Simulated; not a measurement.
**Ge vacancy in EuCoGe3**

Computed with a plane-wave PAW code (scalar-relativistic, PAW set soft_2): PBE, collinear spin, 420 eV cutoff, k-mesh 4×4×2 shifted by half a step.

The relaxed host crystal (no gap at this level of theory):

```
Co Eu Ge
1.0
    -2.15944    2.15944    4.95514
     2.15944   -2.15944    4.95514
     2.15944    2.15944   -4.95514
Co Eu Ge
1 1 3
Direct
  0.65755 0.65755 0.00000
  0.99650 0.99650 0.00000
  0.42757 0.42757 0.00000
  0.75074 0.25074 0.50000
  0.25074 0.75074 0.50000
```

Supercell of 20 atoms, rows of the matrix [[-1,1,0],[1,1,2],[1,1,0]] times the cell vectors; Ge vacancy at (0.428, 0.428, 0.000) in fractions of the cell above. Atoms are relaxed at the host's cell, from a start shaken by 0.03 Å near the defect.

Distances from the empty Ge site (Å), by shell of the perfect crystal:

| shell | perfect crystal | relaxed, charge 0 |
| --- | --- | --- |
| 1 Co | 2.28 | 2.36 |
| 4 Ge | 2.78 | 2.83 |

| charge | moment of the cell (μB) | gap of the cell on the mesh (eV) |
| --- | --- | --- |
| 0 | 27.00 | 0.00 |

At charge 0 the unpaired electrons sit on atoms with moments (μB): 4 Eu of 6.63 to 6.68.

Formation energy of the neutral defect: 1.76 eV, taking atoms from and to the elements' standard states (no corrections for gases), so it belongs to those chemical potentials alone.

Relaxed cell at charge 0:

```
EuCoGe3 V_Ge charge 0
1.0
     4.3189   -4.3189    0.0000
     4.3189    4.3189    0.0000
     0.0000    0.0000    9.9103
Co Eu Ge
4 4 11
Direct
  0.0003 0.5000 0.1653
  0.5001 0.5000 0.6574
  0.5002 0.0000 0.1564
  0.0001 0.0000 0.6574
  0.0003 0.5000 0.4995
  0.4998 0.5000 0.9977
  0.5001 0.0000 0.4914
  0.0001 0.0000 0.9977
  0.5003 0.5000 0.4276
  0.5002 0.0000 0.9240
  0.0001 0.0000 0.4276
  0.7497 0.2497 0.2501
  0.2569 0.2432 0.7503
  0.2505 0.7505 0.2500
  0.7434 0.7567 0.7502
  0.2505 0.2495 0.2500
  0.7434 0.2433 0.7502
  0.7497 0.7503 0.2501
  0.2569 0.7568 0.7503
```

Caveats: 4f shell without a U, which puts 4f levels too near the Fermi level; open f or d shells may hold a state above the lowest; small supercell, so energies and levels can be off by tenths of an eV; one random start near the defect, so other minima are possible.

Wall time of the runs, where recorded: PBE single point (20 atoms), 11 s; PBE cell relaxation (5 atoms), 59 s; PBE relaxation (19 atoms), 3.3 min. They ran on 8 threads of Intel Xeon 6975P-C (Granite Rapids). Launch command: `dft run input.yaml --threads 8 --pin off --max-ram 14336MiB --backend cpu --events-out ev --progress --plain --runs-dir out`. Each time covers all that its run computed. The machines were shared, and the program was a development build.
